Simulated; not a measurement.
The system is TiAu.

```
Au Ti
1.0
     4.61507    0.00000    0.00000
     0.00000    2.95519    0.00000
     0.00000    0.00000    4.94751
Au Ti
2 2
Cartesian
  3.4613 1.4776 3.3440
  1.1538 1.4776 1.6035
  3.4613 0.0000 0.8896
  1.1538 0.0000 4.0579
```

The cell is a database's computed one.

Base run:

- Program: an electronic-structure code
- Functional: r2SCAN
- Potentials or basis: built-in PAW
- Cutoff: 500 eV
- Density cutoff: 2000 eV
- k mesh: 6 × 9 × 6
- Occupations: fermi-dirac, width 0.05 eV
- Spin: no spin polarisation

Its results: band gap on the k mesh none (metal or under the smearing width); pressure -2.5 GPa; largest force 0.361 eV/Å.

**Question.** The run is repeated on the same cell with these changes: spin from no spin polarisation to spin-orbit coupling, no magnetisation; potential files from those of the base run to others of the same set. What comes out?

**Answer.** Band gap on the k mesh none (metal or under the smearing width); pressure -3.5 GPa; largest force 0.380 eV/Å.

Caveats: the PAW data sets come from PBE, with cores solved anew for the run's functional, which leaves a small shift of forces and pressure.

Not every run made on this cell is shown here.

Wall-clock times with 4 atoms in the input: r2SCAN band structure, 13 s; r2SCAN band structure with spin-orbit coupling, 81 s. They ran on 2 threads of Intel Xeon 6975P-C (Granite Rapids). Each time covers all that its run computed. The hosts were shared with other jobs. The program was a development build.
